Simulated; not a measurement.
An input for the program (SiOs):

input.yaml

```yaml
crystal:
  lattice:
    - [2.937789, 0.0, 0.0]
    - [0.0, 2.937789, 0.0]
    - [0.0, 0.0, 2.937789]
  atoms:
    - { symbol: Os, position: [0.0, 0.0, 0.0] }
    - { symbol: Si, position: [0.5, 0.5, 0.5] }
hamiltonian:
  xc: r2scan
  pseudopotentials: { kind: paw, accuracy: stringent }
  dispersion: d4
kpoints:
  mp_grid: { grid: [9, 9, 9] }
scf:
  occupations: { method: methfessel_paxton, width: 0.1 }
  n_extra_bands: 6
output:
  forces: true
  stress: true
  eigenvalues: true
  dos: { projected: true, de: 0.05, nscf_kmesh: { grid: [14, 14, 14] } }
```

Potentials or basis: SSSP precision PAW.

Run with:

```sh
$ dft run input.yaml --threads 1 --pin off --max-ram 2560MiB --backend cpu --events-out ev --progress --plain --runs-dir out
```

Q: What does the program do with it?

A: The run stopped without a result. It printed:

Output:

```text
Error: no pseudopotential record for Os at <dir> Nothing was run.
  By this build's list the table `kind: paw`, `accuracy: stringent` of `hamiltonian.pseudopotentials` has no Os in this build's library.
Fix: take Os from another table that serves this run, or name a record of your own for Os alone.
  `kind`, and `accuracy` or `source` (`level` with this project's own files alone, `core` of norm-conserving files with no table named), under `hamiltonian.pseudopotentials` apply to every element of the deck. For PBE this build's library has files of Os, which may not all serve this run, under
    kind: paw      source: dft or jth (the limits of `source: dft`: that key's Limitations)
    kind: nc       source: dft or spms, or accuracy: standard or stringent
  To change Os alone, name a record of the deck's `kind` under `hamiltonian.pseudopotentials.paw`, as `Os: <path>` (`python -m dft.pseudopotential add <file.upf> <file.paw>` makes one from a UPF file).
  `python` is the interpreter of the environment that holds the engine's wheel, or a checkout's `.venv/bin/python`.
```

Run time: the run behind this (2 atoms in its input) lasted 0.05 s of wall time on one thread of AMD EPYC 7B13 (Zen 3), with a peak memory of 0.089 GiB. The host was shared, so the time is rough. The program was a development build.
